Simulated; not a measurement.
# Run, LiMn$_{2}$O$_{4}$

input.yaml

```yaml
crystal:
  lattice:
    - [0.0, 4.145006, 4.145006]
    - [4.145006, 0.0, 4.145006]
    - [4.145006, 4.145006, 0.0]
  atoms:
    - { symbol: Li, position: [0.125, 0.125, 0.125] }
    - { symbol: Li, position: [0.875, 0.875, 0.875] }
    - { symbol: Mn, position: [0.5, 0.5, 0.5] }
    - { symbol: Mn, position: [0.0, 0.5, 0.5] }
    - { symbol: Mn, position: [0.5, 0.5, 0.0] }
    - { symbol: Mn, position: [0.5, 0.0, 0.5] }
    - { symbol: O, position: [0.2629, 0.2629, 0.2629] }
    - { symbol: O, position: [0.2887, 0.7371, 0.7371] }
    - { symbol: O, position: [0.2629, 0.2629, 0.7113] }
    - { symbol: O, position: [0.7371, 0.2887, 0.7371] }
    - { symbol: O, position: [0.7113, 0.2629, 0.2629] }
    - { symbol: O, position: [0.7371, 0.7371, 0.7371] }
    - { symbol: O, position: [0.2629, 0.7113, 0.2629] }
    - { symbol: O, position: [0.7371, 0.7371, 0.2887] }
  symmetry: { tolerance: 0.0003 }
kpoints:
  mp_grid: { grid: [7, 7, 7], shift: [0, 0, 0] }
  band_path:
    path:
      - [0.0, 0.0, 0.0]
      - [0.5, 0.0, 0.5]
      - [0.625, 0.25, 0.625]
      - [0.375, 0.375, 0.75]
      - [0.0, 0.0, 0.0]
      - [0.5, 0.5, 0.5]
      - [0.5, 0.25, 0.75]
      - [0.5, 0.0, 0.5]
    npoints: 8
magnetization:
  spin_polarized: false
scf:
  occupations: { method: fermi_dirac }
  lower_state_search: "off"
  max_iter: 200
hamiltonian:
  pseudopotentials: { kind: paw }
  xc: r2scan
basis:
  ecutwfc: 500
  fft_grid_basis: typed
output:
  forces: true
  stress: true
  eigenvalues: true
  bader: true
  populations: true
  elf: true
  write_potential: true
  volumetric_format: npy
  dos:
    e_range: [-12, 8]
    de: 0.05
    projected: { site_lists: { Li: [Li], Mn: [Mn], O: [O] } }
checkpoint:
  read: saved_state
```

The saved state is an earlier solution for the same cell, perhaps on another mesh. 

Output (shortened):

```
SCF iter   1: F=-20576.1448 eV  Δρ=4.71e-3  dr2=8.02e-3  dr2_τ=3.99e-3
SCF iter   2: F=-20576.1496 eV  Δρ=2.49e-3  dr2=2.70e-3  dr2_τ=1.43e-4
SCF iter   3: F=-20576.1502 eV  Δρ=1.41e-3  dr2=1.31e-3  dr2_τ=4.71e-5
SCF iter   4: F=-20576.1509 eV  Δρ=4.61e-4  dr2=2.68e-4  dr2_τ=2.24e-5
SCF iter   5: F=-20576.1511 eV  Δρ=1.85e-4  dr2=4.03e-5  dr2_τ=1.55e-6
SCF iter   6: F=-20576.1513 eV  Δρ=2.13e-5  dr2=5.16e-7  dr2_τ=5.86e-8
SCF iter   7: F=-20576.1513 eV  Δρ=5.11e-6  dr2=3.01e-8  dr2_τ=1.56e-9
Free energy (F): -20576.1513 eV
Harris-Foulkes:  -20576.1513 eV  (|F-HF|=2.19e-8)
Internal energy: -20575.3080 eV  (E = F + TS)
E sigma→0 (E₀):  -20575.7296 eV
Entropy (-TS):   -0.8432 eV (-60.229 meV/atom)
Fermi energy:    8.4098 eV
--- Forces (eV/Å), atoms counted from 1 ---
  atom   1  Li     0.0000     0.0000     0.0000
  atom   2  Li     0.0000     0.0000     0.0000
  atom   3  Mn     0.0000     0.0000     0.0000
  atom   4  Mn     0.0000     0.0000     0.0000
  atom   5  Mn     0.0000     0.0000     0.0000
  atom   6  Mn     0.0000     0.0000     0.0000
  atom   7  O      0.5196     0.5196     0.5196
  atom   8  O     -0.5196     0.5196     0.5196
  atom   9  O     -0.5196    -0.5196     0.5196
  atom  10  O      0.5196    -0.5196     0.5196
  atom  11  O      0.5196    -0.5196    -0.5196
  atom  12  O     -0.5196    -0.5196    -0.5196
  atom  13  O     -0.5196     0.5196    -0.5196
  atom  14  O      0.5196     0.5196    -0.5196
--- Stress (GPa, compression-positive) ---
      -19.0689       0.0000       0.0000
        0.0000     -19.0689       0.0000
        0.0000       0.0000     -19.0689
  P = ⅓ Tr σ = -19.0689 GPa (-190.689 kbar)
--- Löwdin populations: 14 sites ---
  site symbol       q [e]
     0     Li      2.2552
     1     Li      2.2552
     2     Mn     13.7782
     3     Mn     13.7782
     4     Mn     13.7782
     5     Mn     13.7782
     6      O      6.7422
     7      O      6.7422
     8      O      6.7422
     9      O      6.7422
    10      O      6.7422
    11      O      6.7422
    12      O      6.7422
    13      O      6.7422
  spilling = 0.0039 (of n_electrons = 114.0000)
--- Bader charges: 14 sites ---
  site symbol  charge [e]  shift [e]
     0     Li      0.9063     0.0007
     1     Li      0.9063     0.0007
     2     Mn      1.7509     0.0069
     3     Mn      1.7509     0.0069
     4     Mn      1.7509     0.0069
     5     Mn      1.7509     0.0069
     6      O     -1.1020     0.0036
     7      O     -1.1020     0.0036
     8      O     -1.1021     0.0036
     9      O     -1.1020     0.0036
    10      O     -1.1020     0.0036
    11      O     -1.1020     0.0036
    12      O     -1.1021     0.0036
    13      O     -1.1020     0.0036
```

Total energies depend on the potentials used, so only differences within one code and one set of settings carry meaning.

Origin: a database entry at a rescaled volume. Caveats: no spin polarisation, so a magnetic state may lie lower; atoms or cell far from equilibrium.

The run behind this (14 atoms in its input) took 2.3 min of wall time on one thread (processor not recorded). The program was a development build.
